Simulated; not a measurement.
Crystal: CsGeBr3.

```
Cs Br Ge
1.0
     3.96928    2.29167    3.33497
    -3.96928    2.29167    3.33497
     0.00000   -4.58333    3.33497
Cs Br Ge
1 3 1
Direct
  0.00130 0.00130 0.00130
  0.50547 0.02867 0.50547
  0.50547 0.50547 0.02867
  0.02867 0.50547 0.50547
  0.47708 0.47708 0.47708
```

The cell comes from a database or a generator and needn't be the stable form of this composition.

- Program: an electronic-structure code
- Task: relaxation of cell and atoms
- Functional: PBEsol
- Dispersion: D4
- Potentials or basis: built-in PAW
- Cutoff: 420 eV (not typed: the program's choice for these potentials)
- k mesh: 5 × 5 × 5
- Occupations: fermi-dirac, width 0.05 eV
- Spin: no spin polarisation

At the start: volume 36.40 Å³/atom.

Question: How do energy, volume and symmetry change on relaxing?

Answer: It ends after 8 steps and the volume is 31.83 Å³/atom (-12.6 %); space group Pm-3m (No. 221, to 0.05 Å).

Step by step:
```
step  energy change (eV)  largest force (eV/Å)  volume (Å³)
   1              0.0000                0.1179       182.01
   2             -0.0572                0.1900       174.29
   3             -0.1110                0.0261       166.12
   4             -0.1243                0.0719       157.86
   5             -0.1289                0.0075       159.40
   6             -0.1293                0.0032       159.28
   7             -0.1294                0.0021       159.15
   8             -0.1274                0.0021       159.15
```

Final structure:
```cif
data_structure
_symmetry_space_group_name_H-M 'P 1'
_symmetry_Int_Tables_number 1
_cell_length_a 5.4192
_cell_length_b 5.4192
_cell_length_c 5.4192
_cell_angle_alpha 90.015
_cell_angle_beta 90.015
_cell_angle_gamma 90.015
_cell_volume 159.15
loop_
_atom_site_label
_atom_site_type_symbol
_atom_site_fract_x
_atom_site_fract_y
_atom_site_fract_z
_atom_site_occupancy
Cs1 Cs 0.00364 0.00364 0.00364 1
Br1 Br 0.50367 0.00411 0.50367 1
Br2 Br 0.50367 0.50367 0.00411 1
Br3 Br 0.00411 0.50367 0.50367 1
Ge1 Ge 0.50292 0.50292 0.50292 1
```

Caveat: the plane-wave basis is chosen anew once the cell has moved, so the energies of steps on either side of that aren't comparable; the PAW data sets come from PBE, with cores solved anew for the run's functional, which leaves a small shift of forces and pressure.

A run of the PBEsol+D4 cell relaxation behind this (5 atoms in its input) needed 16 s of wall time on 2 threads of AMD EPYC 9R45 (Zen 5), with a peak memory of 0.53 GiB. Command: `dft run input.yaml --threads 2 --pin off --max-ram 5632MiB --backend cpu --events-out ev --progress --plain --runs-dir out`. The host was shared, so the time is rough. The program was a development build.
